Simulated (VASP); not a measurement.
Crystal: Ba2TaBiO6.

```
Bi Ta Ba O
1.0
     3.07563    1.77571    4.95622
    -3.07563    1.77571    4.95622
     0.00000   -3.55143    4.95622
Bi Ta Ba O
1 1 2 6
Cartesian
  0.0000 0.0000 0.0000
  0.0000 0.0000 7.4343
  0.0000 0.0000 3.7348
  0.0000 0.0000 11.1339
  0.3173 1.6161 8.5921
  1.2409 -1.0829 8.5921
  -1.5583 -0.5332 8.5921
  -1.2409 1.0829 6.2766
  -0.3173 -1.6161 6.2766
  1.5583 0.5332 6.2766
```

The cell comes from a database or a generator and needn't be the stable form of this composition.

- Program: VASP 6.6.1
- Task: single point
- Functional: PBE
- Potentials or basis: VASP PAW PBE potentials, release 64 (Bi_d, Ta_pv, Ba_sv, O)
- Cutoff: 520 eV
- k mesh: 6 × 6 × 6
- Occupations: fermi-dirac, width 0.05 eV
- Spin: no spin polarisation

On this cell: pressure 0.1 GPa; largest force 0.021 eV/Å; band gap on the k mesh 2.60 eV, indirect (least direct gap 2.63 eV).

The same run follows on a disturbed copy (atoms moved at random, drawn with an rms of 0.05 Å):

```xyz
10
Lattice="3.0756 1.7757 4.9562 -3.0756 1.7757 4.9562 0.0000 -3.5514 4.9562" Properties=species:S:1:pos:R:3 pbc="T T T"
Bi   -0.0642   -0.0236   -0.0089
Ta    0.0539    0.0293    7.4149
Ba    0.0309    0.0254    3.7333
Ba   -0.0284   -0.0596   11.2131
O     0.2662    1.5634    8.5547
O     1.2355   -1.0363    8.6088
O    -1.5203   -0.5024    8.5773
O    -1.2522    1.0898    6.2288
O    -0.3318   -1.6101    6.3020
O     1.5721    0.5314    6.2865
```

Problem. What changes?

Solution. The energy moves by +23.0 meV/atom; pressure 1.5 GPa; largest force 2.196 eV/Å; band gap on the k mesh 2.63 eV, indirect (least direct gap 2.64 eV).

Forces on the atoms (eV/Å):
```
Bi   1.045  0.629  0.129
Ta  -1.942 -1.012  0.161
Ba  -0.181 -0.188  0.003
Ba   0.151  0.282 -0.379
O    0.326  1.416  0.625
O    0.335 -0.409  0.046
O   -0.548 -0.281  0.227
O    0.168 -0.046  0.031
O    0.118 -0.568 -0.376
O    0.527  0.176 -0.466
```

Stress tensor (GPa, compression positive):
```
 1.04  0.68 -0.26
 0.68  1.99  0.63
-0.26  0.63  1.47
```

Caveats: spin-orbit coupling is left out, which as a rule narrows the gap of such compounds by several tenths of an eV.

A k mesh can miss the band edges.

Time and hardware: of two timed runs behind this (PBE single point; inputs of 10 atoms), the shorter needed 5 min of wall time and the longer 15 min, on one MPI rank of AMD EPYC 9R45 (Zen 5). Launch command: `mpirun -np 1 vasp_std > vasp.out`. The hosts were shared with other jobs, which can slow a run.
